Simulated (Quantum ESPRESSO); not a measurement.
Crystal: HfPbO3.

```
Pb Hf O
1.0
     4.15548    0.00000    0.00000
     0.00000    4.15548    0.00000
     0.00000    0.00000    4.15548
Pb Hf O
1 1 3
Direct
  0.00000 0.00000 0.00000
  0.50000 0.50000 0.50000
  0.50000 0.50000 0.00000
  0.50000 0.00000 0.50000
  0.00000 0.50000 0.50000
```

The cell comes from a database or a generator and needn't be the stable form of this composition.

Base run:

```yaml
Program: Quantum ESPRESSO 7.5
Functional: PBEsol
Potentials_or_basis: GBRV 1.5 PBEsol
Cutoff: 612 eV
Density_cutoff: 4898 eV
k_mesh: 7 × 7 × 7
Occupations: fermi-dirac, width 0.05 eV
Spin: no spin polarisation
Hubbard_terms: Hf d U = 2 eV
```

Its results: band gap on the k mesh 2.59 eV, indirect (least direct gap 2.74 eV); pressure -4.0 GPa.

Problem. After a change of settings the same cell gave: band gap on the k mesh 2.54 eV, indirect (least direct gap 2.71 eV); pressure -1.8 GPa. Which change was it?
A. hubbard terms from Hf d U = 2 eV to none
B. hubbard terms from Hf d U = 2 eV to Hf d U = 6 eV
C. hubbard terms from Hf d U = 2 eV to Hf d U = 5 eV

Solution. C.

Caveats: spin-orbit coupling is left out, which as a rule narrows the gap of such compounds by several tenths of an eV; an odd mesh through Γ misses points on the zone boundary, where band edges often lie.

Wall times with 5 atoms in the input: PBEsol single point, 28 s; PBEsol+U single point (7 runs), 34 to 42 s each. They ran on 2 MPI ranks of AMD EPYC 7R43 (Zen 3). Each time covers all that its run computed. The hosts were shared with other jobs.
